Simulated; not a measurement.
## ScS in the rocksalt structure

Computed with an electronic-structure code (plane waves, PAW, 420 eV cutoff): PBE, scalar-relativistic, no spin polarisation, Γ-centred 12×12×12 mesh, 0.05 eV Gaussian smearing; PAW files: the program's generated set soft_2.

Space group Fm-3m (No. 225). a = 5.217 Å, b = 5.217 Å, c = 5.217 Å, α = 90.00°, β = 90.00°, γ = 90.00°
| atom | site | symmetry | x | y | z |
| --- | --- | --- | --- | --- | --- |
| Sc | 4b | m-3m | 0.5000 | 0.0000 | 0.0000 |
| S | 4a | m-3m | 0.0000 | 0.0000 | 0.0000 |

The start was a prototype's sites filled with these elements; the Crystallography Open Database holds the compound in this structure.

Cell and atoms are those of this level's equilibrium.

The run used a cell of 2 atoms; the mesh refers to it.

* Volume: 17.75 Å³/atom
* Band gap: zero (metallic)
* Density of states at the Fermi level: 0.54 states/(eV·atom)
* Bader charges: Sc 1.56; S -1.56 e
* Formation energy from the elements (0 K, uncorrected): -1.89 eV/atom
* Bulk modulus (Birch–Murnaghan): 100 GPa
* Pressure derivative B0′: 4.3

The calculation's cell holds 17 valence electrons, an odd number. Without magnetic order each band takes two, so one stays part-filled and the crystal must be a metal. (Only strong correlation, outside this picture, could make a Mott insulator of it.) A formal count (Sc³⁺, S²⁻) leaves 1 electron a formula unit beyond the anions' closed shells. It goes into the bands above the anion p states, which fits the metal found.

**What was measured.** A cell as deposited of cubic ScS (space group Fm-3m), temperature not stated, from the Crystallography Open Database (1970), has a = 5.166 Å and 17.23 Å³/atom.

**Against experiment.** PBE gives 5.217 Å and 17.75 Å³/atom, +3.0 % in volume (+1.0 % in length) from the database's cell. PBE usually overestimates volumes by a few per cent.

Spin polarisation wasn't tried.

Time and hardware: 8 of the runs behind this (PBE single point; inputs of 2 atoms) took 0.51 to 4 s of wall time each (median 0.63 s), on 4 threads of Arm Neoverse V2. Launch command: `dft run input.yaml --threads 4 --pin off --max-ram 7168MiB --backend cpu --events-out ev --progress --plain --runs-dir out`. The hosts were shared, so the times are rough. The program was a development build.
